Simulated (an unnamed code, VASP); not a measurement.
**S: VASP beside the unnamed code**

Contents of INCAR:

```
SYSTEM = S
PREC = Accurate ; ENCUT = 600
EDIFF = 1E-7 ; ISMEAR = 0
SIGMA = 0.1 ; LREAL = .FALSE.
LASPH = .TRUE. ; NELM = 60
ALGO = Normal ; ISIF = 3
LWAVE = .FALSE. ; LCHARG = .FALSE.
GGA = PS ; IBRION = 2
NSW = 80 ; EDIFFG = -0.05
```

Contents of KPOINTS:

```
regular mesh
0
G
  6 6 4
  0 0 0
```

The input POSCAR:

```
S
1.0
    3.7034350855      0.0000000000      0.0000000000
   -1.8517175428      3.2072688653      0.0000000000
    0.0000000000      0.0000000000      4.6897718071
S
3
Direct
    0.2486416236      0.0000000000      0.3333333333
    0.0000000000      0.2486416236      0.6666666667
    0.7513583764      0.7513583764      0.0000000000
```

Input for the unnamed code:

```yaml
crystal:
  lattice:
    - [3.7034350855, 0.0, 0.0]
    - [-1.8517175428, 3.2072688653, 0.0]
    - [0.0, 0.0, 4.6897718071]
  atoms:
    - { symbol: S, position: [0.2486416236, 0.0, 0.3333333333] }
    - { symbol: S, position: [0.0, 0.2486416236, 0.6666666667] }
    - { symbol: S, position: [0.7513583764, 0.7513583764, 0.0] }
basis:
  ecutwfc: 420
kpoints:
  mp_grid: { grid: [6, 6, 4] }
hamiltonian:
  xc: pbesol
scf:
  occupations: { method: gaussian, width: 0.1 }
output:
  forces: true
  stress: true
  eigenvalues: true
relax:
  adjacent_minimum: "off"
  f_tol: 0.05
  max_steps: 60
  cell: { stress_tol: 0.5 }
```

Alike in both runs: task relaxation of cell and atoms; functional PBEsol; k mesh 6 × 6 × 4; occupations gaussian, width 0.1 eV; no spin polarisation.

```csv
,VASP,unnamed code
version,VASP 6.6.1,unnamed code
potentials or method,"VASP PAW PBE potentials, release 64 (S)","scalar-relativistic, plane waves, PAW"
plane-wave cutoff (eV),600,420
valence electrons in the cell,18,18
```

VASP gave:

- gap on the k mesh at the Fermi level, each at its own relaxed structure (eV): 1.90
- relaxed volume (Å³/atom): 24.10
- relaxed cell length with the largest relative difference (Å): 4.366
- energy change over the relaxation (meV/atom): -142

Q: Which values does the unnamed code return?

A: gap on the k mesh at the Fermi level, each at its own relaxed structure (eV): 1.66; relaxed volume (Å³/atom): 23.37; relaxed cell length with the largest relative difference (Å): 4.282; energy change over the relaxation (meV/atom): -129.

Caveats: the volume moved by over 15 % (VASP); the PAW data sets were made with another functional, which shifts forces and pressure a little (VASP). A k mesh can miss the band edges. Zero-point motion and thermal expansion aren't in these numbers.

Cost of the runs:

- unnamed code: 21 s of wall time on 1 thread of an Arm Neoverse V1, started by `dft run input.yaml --threads 1 --pin off --max-ram 2560MiB --backend cpu --events-out ev --progress --plain --runs-dir out`.

Each time is that of a single run on a shared host, so it is rough. The unnamed code's time covers its whole relaxation, of 10 steps. The unnamed code was a development build. These times show the scale of the cost.
